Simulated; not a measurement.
**In₂Bi: how the half-step-shifted k-point mesh moves the results**

Method: DFT PBE, scalar-relativistic, plane waves, PAW.

```
CELL_PARAMETERS angstrom
5.61230 0.00000 0.00000
-2.80615 4.86040 0.00000
0.00000 0.00000 3.30841
ATOMIC_POSITIONS crystal
In 0.66667 0.33333 0.50000
In 0.33333 0.66667 0.50000
Bi 0.00000 0.00000 0.00000
```

```json
{
 "plane-wave cutoff": "420 eV",
 "occupation rule": "Gaussian smearing, 0.1 eV",
 "spin treatment": "unpolarised"
}
```

The atoms stay fixed while the half-step-shifted k-point mesh is varied. ΔE is the energy extrapolated to zero smearing, less that of the reference run (9×9×12 Γ-centred mesh, Gaussian smearing 0.1 eV). The cell isn't necessarily relaxed at this level. Spin–orbit coupling is left out. Pressure is positive in compression. The shift lowers the symmetry that the mesh keeps.

| shifted mesh | ΔE (meV/atom) | P (GPa) | largest change of a force component (eV/Å) | irreducible points |
| --- | --- | --- | --- | --- |
| 6×6×6 | -3.00 | -0.60 | 0.030 | 36 |
| 6×6×8 | 20.5 | -0.16 | 0.079 | 48 |
| 6×6×10 | -2.11 | -0.51 | 0.078 | 60 |

Timing: 3 timed runs behind this (PBE single point; inputs of 3 atoms) took 2.8 to 4.4 s of wall time each, on 2 threads (processor not recorded). The program was a development build.
